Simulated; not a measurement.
## CuPt: equation of state with PBE

The system is CuPt.

```
Pt Cu
1.0
     1.36230    0.78652    4.24445
    -1.36230    0.78652    4.24445
     0.00000   -1.57305    4.24445
Pt Cu
1 1
Cartesian
  0.0000 0.0000 6.3667
  0.0000 0.0000 0.0000
```

The cell comes from a database or a generator and needn't be the stable form of this composition.

- Program: an electronic-structure code
- Task: equation of state
- Functional: PBE
- Potentials or basis: built-in PAW
- Cutoff: 420 eV
- Density cutoff: 1680 eV
- k mesh: 11 × 11 × 11
- Occupations: fermi-dirac, width 0.05 eV
- Spin: no spin polarisation

```yaml
Equilibrium_volume: 14.01 Å³/atom
Bulk_modulus_at_fixed_shape_and_positions: 196 GPa
Pressure_derivative_of_the_bulk_modulus: 5.3
```

Energy against volume, from the lowest point:
```tsv
volume (Å³/atom)	energy (meV/atom)
12.825	73.45
13.098	41.49
13.371	19.32
13.644	5.82
13.916	0.00
14.189	0.97
14.462	7.97
```

All runs of the series together: 17 s on 2 threads of Arm Neoverse V2, with other jobs on the host.

Caveat: the cell was scaled at fixed shape and fractional positions, which overstates the stiffness of a crystal with free parameters, most of all of layers and chains. The run has no spin-orbit coupling, so splittings on Pt are missing.
